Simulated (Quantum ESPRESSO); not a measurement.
# MgRh (P1) in Quantum ESPRESSO: convergence with k mesh

Aim: find how far k mesh must go before the results for MgRh settle, at PBE. This setting moves, with any that are tied to it; all else stays.

Program: Quantum ESPRESSO 7.5. These are calculated values, not measurements. Logs are shortened: lines on timing, memory, paths and dates and some standing lists are left out, and cuts for length are marked.

## 1. The cell of the first run

The typed cell holds 2 atoms: a = 3.099 Å, b = 3.099 Å, c = 3.099 Å, α = 90.00°, β = 90.00°, γ = 90.00°.

The cell isn't the ideal one: atoms moved at random, drawn with an rms of 0.05 Å.

## 2. With k mesh 1 × 1 × 1

Contents of pw.in:

```
&CONTROL
  calculation = 'scf'
  prefix = 'pwscf'
  outdir = './tmp'
  pseudo_dir = './pseudo'
  tprnfor = .true.
  tstress = .true.
  disk_io = 'nowf'
/
&SYSTEM
  ibrav = 0
  nat = 2
  ntyp = 2
  ecutwfc = 88
  nbnd = 21
  occupations = 'smearing'
  smearing = 'fd'
  degauss = 0.00734986
/
&ELECTRONS
  conv_thr = 4d-10
  electron_maxstep = 120
  mixing_beta = 0.5
/
ATOMIC_SPECIES
Rh   102.9055 Rh.upf
Mg    24.3050 Mg.upf
CELL_PARAMETERS angstrom
   3.0992000000    0.0000000000    0.0000000000
   0.0000000000    3.0992000000    0.0000000000
   0.0000000000    0.0000000000    3.0992000000
ATOMIC_POSITIONS crystal
Rh     0.4925980000    0.5305000000    0.5073000000
Mg     0.0088010000    0.0184040000   -0.0000710000
K_POINTS automatic
1 1 1 0 0 0
```

Potentials or basis: PseudoDojo 0.5 SR PBE stringent.

Command:

```console
$ OMP_NUM_THREADS=1 pw.x -in pw.in > pw.out
```

Wall time 1.4 s (1 thread of AMD EPYC 7B13 (Zen 3), shared host); peak memory 0.05 GiB.

What came out:

- Free energy: -4812.9918 eV
- Pressure: -3.6 GPa
- Largest force: 0.217 eV/Å
- Band gap on the k mesh: none (metal or under the smearing width)

## 3. With k mesh 2 × 2 × 2

pw.in: that of step 2 with these lines changed.

```diff
@@ -35,2 +35,2 @@
 K_POINTS automatic
-1 1 1 0 0 0
+2 2 2 0 0 0
```

Potentials or basis: PseudoDojo 0.5 SR PBE stringent.

Command:

```console
$ OMP_NUM_THREADS=1 pw.x -in pw.in > pw.out
```

Run time: 5.3 s. Hardware: 1 thread of AMD EPYC 7B13 (Zen 3), shared host; peak memory 0.06 GiB.

Results:

| Quantity | Value |
| --- | --- |
| Free energy | -4807.0527 eV |
| Pressure | 15.2 GPa |
| Largest force | 0.399 eV/Å |
| Band gap on the k mesh | none (metal or under the smearing width) |

## 4. With k mesh 3 × 3 × 3

pw.in: that of step 3 with these lines changed.

```diff
@@ -35,2 +35,2 @@
 K_POINTS automatic
-2 2 2 0 0 0
+3 3 3 0 0 0
```

Command:

```console
$ OMP_NUM_THREADS=1 pw.x -in pw.in > pw.out
```

Wall time 6.2 s (1 thread of AMD EPYC 7B13 (Zen 3), shared host); peak memory 0.06 GiB.

What came out:

```yaml
Free_energy: -4808.5667 eV
Pressure: 4.3 GPa
Largest_force: 0.405 eV/Å
Band_gap_on_the_k_mesh: none (metal or under the smearing width)
```

## 5. With k mesh 4 × 4 × 4

pw.in: that of step 4 with these lines changed.

```diff
@@ -35,2 +35,2 @@
 K_POINTS automatic
-3 3 3 0 0 0
+4 4 4 0 0 0
```

Command:

```console
$ OMP_NUM_THREADS=1 pw.x -in pw.in > pw.out
```

It took 15 s on 1 thread of AMD EPYC 7B13 (Zen 3), shared host; peak memory 0.08 GiB.

What came out:

```yaml
Free_energy: -4808.8511 eV
Pressure: 1.9 GPa
Largest_force: 0.396 eV/Å
Band_gap_on_the_k_mesh: none (metal or under the smearing width)
```

## 6. With k mesh 5 × 5 × 5

pw.in: that of step 5 with these lines changed.

```diff
@@ -35,2 +35,2 @@
 K_POINTS automatic
-4 4 4 0 0 0
+5 5 5 0 0 0
```

Potentials or basis: PseudoDojo 0.5 SR PBE stringent.

Command:

```console
$ OMP_NUM_THREADS=1 pw.x -in pw.in > pw.out
```

It took 26 s on 1 thread of AMD EPYC 7B13 (Zen 3), shared host; peak memory 0.1 GiB.

It converged, with:

| Property | Result |
| --- | --- |
| Free energy | -4808.6138 eV |
| Pressure | 4.3 GPa |
| Largest force | 0.405 eV/Å |
| Band gap on the k mesh | none (metal or under the smearing width) |

## 7. With k mesh 6 × 6 × 6

pw.in: that of step 6 with these lines changed.

```diff
@@ -35,2 +35,2 @@
 K_POINTS automatic
-5 5 5 0 0 0
+6 6 6 0 0 0
```

Command:

```console
$ OMP_NUM_THREADS=1 pw.x -in pw.in > pw.out
```

Run time: 49 s. Hardware: 1 thread of AMD EPYC 7B13 (Zen 3), shared host; peak memory 0.14 GiB.

The run converged. Its results:

```yaml
Free_energy: -4808.7469 eV
Pressure: 2.8 GPa
Largest_force: 0.388 eV/Å
Band_gap_on_the_k_mesh: none (metal or under the smearing width)
```

## 8. With k mesh 7 × 7 × 7

pw.in: that of step 7 with these lines changed.

```diff
@@ -35,2 +35,2 @@
 K_POINTS automatic
-6 6 6 0 0 0
+7 7 7 0 0 0
```

Command:

```console
$ OMP_NUM_THREADS=1 pw.x -in pw.in > pw.out
```

It took 67 s on 1 thread of AMD EPYC 7B13 (Zen 3), shared host; peak memory 0.2 GiB.

It converged, with:

```
Free energy            : -4808.7034 eV
Pressure               : 3.3 GPa
Largest force          : 0.398 eV/Å
Band gap on the k mesh : none (metal or under the smearing width)
```

## 9. With k mesh 8 × 8 × 8

pw.in: that of step 8 with these lines changed.

```diff
@@ -35,2 +35,2 @@
 K_POINTS automatic
-7 7 7 0 0 0
+8 8 8 0 0 0
```

Potentials or basis: PseudoDojo 0.5 SR PBE stringent.

Command:

```console
$ OMP_NUM_THREADS=1 pw.x -in pw.in > pw.out
```

pw.out:

```text
This program is part of the open-source Quantum ESPRESSO suite
     for quantum simulation of materials; please cite
[... 6 lines left out ...]
     --------------------
     sticks:   dense  smooth     PW     G-vecs:    dense   smooth      PW
     Sum         965     965    293                22335    22335    3743

     Using Slab Decomposition

     bravais-lattice index     =            0
     lattice parameter (alat)  =       5.8566  a.u.
     unit-cell volume          =     200.8840 (a.u.)^3
     number of atoms/cell      =            2
     number of atomic types    =            2
     number of electrons       =        27.00
     number of Kohn-Sham states=           21
     kinetic-energy cutoff     =      88.0000  Ry
     charge density cutoff     =     352.0000  Ry
     scf convergence threshold =      4.0E-10
     mixing beta               =       0.5000
     number of iterations used =            8  plain     mixing
     Exchange-correlation= PBE
                           (   1   4   3   4   0   0   0)

     celldm(1)=   5.856639  celldm(2)=   0.000000  celldm(3)=   0.000000
     celldm(4)=   0.000000  celldm(5)=   0.000000  celldm(6)=   0.000000

     crystal axes: (cart. coord. in units of alat)
               a(1) = (   1.000000   0.000000   0.000000 )
               a(2) = (   0.000000   1.000000   0.000000 )
               a(3) = (   0.000000   0.000000   1.000000 )

     reciprocal axes: (cart. coord. in units 2 pi/alat)
               b(1) = (  1.000000  0.000000  0.000000 )
               b(2) = (  0.000000  1.000000  0.000000 )
               b(3) = (  0.000000  0.000000  1.000000 )

     PseudoPot. # 1 for Rh read from file:
     Rh.upf
     Pseudo is Norm-conserving + core correction, Zval = 17.0
     Generated using ONCVPSP code by D. R. Hamann
     Using radial grid of 1568 points,  6 beta functions with:
                l(1) =   0
                l(2) =   0
                l(3) =   1
                l(4) =   1
                l(5) =   2
                l(6) =   2

     PseudoPot. # 2 for Mg read from file:
     Mg.upf
     Pseudo is Norm-conserving, Zval = 10.0
     Generated using ONCVPSP code by D. R. Hamann
     Using radial grid of 1510 points,  4 beta functions with:
                l(1) =   0
                l(2) =   0
                l(3) =   1
                l(4) =   1

     atomic species   valence    mass     pseudopotential
     Rh               17.00   102.90550     Rh( 1.00)
     Mg               10.00    24.30500     Mg( 1.00)

     No symmetry found

   Cartesian axes

     site n.     atom                  positions (alat units)
         1        Rh     tau(   1) = (   0.4925980   0.5305000   0.5073000  )
         2        Mg     tau(   2) = (   0.0088010   0.0184040  -0.0000710  )

     number of k points=   260  Fermi-Dirac smearing, width (Ry)=  0.0073

     Number of k-points >= 100: set verbosity='high' to print them.

     Dense  grid:    22335 G-vectors     FFT dimensions: (  36,  36,  36)

     Initial potential from superposition of free atoms

     starting charge      26.9986, renormalised to      27.0000
     Starting wfcs are   15 randomized atomic wfcs +    6 random wfcs

     Self-consistent Calculation

     iteration #  1     ecut=    88.00 Ry     beta= 0.50
     Davidson diagonalization with overlap
     ethr =  1.00E-02,  avg # of iterations =  4.3

     Threshold (ethr) on eigenvalues was too large:
     Diagonalizing with lowered threshold

     Davidson diagonalization with overlap
     ethr =  3.07E-04,  avg # of iterations =  1.8

     total energy              =    -353.40326753 Ry
     estimated scf accuracy    <       0.08374753 Ry

     iteration #  2     ecut=    88.00 Ry     beta= 0.50
     Davidson diagonalization with overlap
     ethr =  3.10E-04,  avg # of iterations =  2.1

     total energy              =    -353.41601169 Ry
     estimated scf accuracy    <       0.10172018 Ry

     iteration #  3     ecut=    88.00 Ry     beta= 0.50
     Davidson diagonalization with overlap
     ethr =  3.10E-04,  avg # of iterations =  1.8

     total energy              =    -353.43314389 Ry
     estimated scf accuracy    <       0.00226520 Ry

     iteration #  4     ecut=    88.00 Ry     beta= 0.50
     Davidson diagonalization with overlap
     ethr =  8.39E-06,  avg # of iterations =  2.9

     total energy              =    -353.43327768 Ry
     estimated scf accuracy    <       0.00004209 Ry

     iteration #  5     ecut=    88.00 Ry     beta= 0.50
     Davidson diagonalization with overlap
     ethr =  1.56E-07,  avg # of iterations =  2.2

     total energy              =    -353.43328353 Ry
     estimated scf accuracy    <       0.00000112 Ry

     iteration #  6     ecut=    88.00 Ry     beta= 0.50
     Davidson diagonalization with overlap
     ethr =  4.16E-09,  avg # of iterations =  2.0

     total energy              =    -353.43328373 Ry
     estimated scf accuracy    <       0.00000005 Ry

     iteration #  7     ecut=    88.00 Ry     beta= 0.50
     Davidson diagonalization with overlap
     ethr =  2.01E-10,  avg # of iterations =  2.0

     total energy              =    -353.43328374 Ry
     estimated scf accuracy    <          1.4E-09 Ry

     iteration #  8     ecut=    88.00 Ry     beta= 0.50
     Davidson diagonalization with overlap
     ethr =  5.32E-12,  avg # of iterations =  2.1

     End of self-consistent calculation

     Number of k-points >= 100: set verbosity='high' to print the bands.

     the Fermi energy is    13.9839 ev

!    total energy              =    -353.43328374 Ry
     estimated scf accuracy    <          7.3E-11 Ry
     smearing contrib. (-TS)   =      -0.00399353 Ry
     internal energy E=F+TS    =    -353.42929021 Ry

     The total energy is F=E-TS. E is the sum of the following terms:
     one-electron contribution =    -147.39536639 Ry
     hartree contribution      =      82.79755826 Ry
     xc contribution           =     -53.87814374 Ry
     ewald contribution        =    -234.95333833 Ry

     convergence has been achieved in   8 iterations

     Forces acting on atoms (cartesian axes, Ry/au):

     atom    1 type  1   force =     0.01153198   -0.00866190   -0.00522810
     atom    2 type  2   force =    -0.01153198    0.00866190    0.00522810

     Total force =     0.021696     Total SCF correction =     0.000018

     Computing stress (Cartesian axis) and pressure

          total   stress  (Ry/bohr**3)                   (kbar)     P=       33.80
   0.00022576  -0.00001175  -0.00000721           33.21       -1.73       -1.06
  -0.00001175   0.00023000   0.00000540           -1.73       33.83        0.79
  -0.00000721   0.00000540   0.00023361           -1.06        0.79       34.37

=------------------------------------------------------------------------------=
   JOB DONE.
=------------------------------------------------------------------------------=
```

It took 1.8 min on 1 thread of AMD EPYC 7B13 (Zen 3), shared host; peak memory 0.28 GiB.

Results:

* Free energy: -4808.7048 eV
* Pressure: 3.4 GPa
* Largest force: 0.394 eV/Å
* Band gap on the k mesh: none (metal or under the smearing width)

## 10. Summary

```tsv
k mesh	energy less the tightest run, at zero smearing (meV/atom)	pressure (GPa)	largest force (eV/Å)	SCF cycles	CPU time (s)	peak memory (GiB)
1 × 1 × 1	-2089.48	-3.60	0.217	10	1.4	0.05
2 × 2 × 2	859.43	15.17	0.399	14	5.3	0.06
3 × 3 × 3	70.65	4.34	0.405	8	6.1	0.06
4 × 4 × 4	-83.33	1.88	0.396	8	15	0.08
5 × 5 × 5	52.37	4.33	0.405	8	26	0.1
6 × 6 × 6	-25.76	2.82	0.388	9	49	0.14
7 × 7 × 7	-1.11	3.29	0.398	8	67	0.2
8 × 8 × 8	0.00	3.38	0.394	8	110	0.28
```

Against the tightest run, the pressure stays within 0.1 GPa from 7 × 7 × 7 on; the largest force stays within 0.005 eV/Å from 7 × 7 × 7 on. Not settled before the last step: the energy (to 1 meV/atom). Meshes of other sizes hit other points, so gaps and Fermi surfaces needn't settle smoothly. The tightest run that finished is the yardstick and may itself not be fully converged.
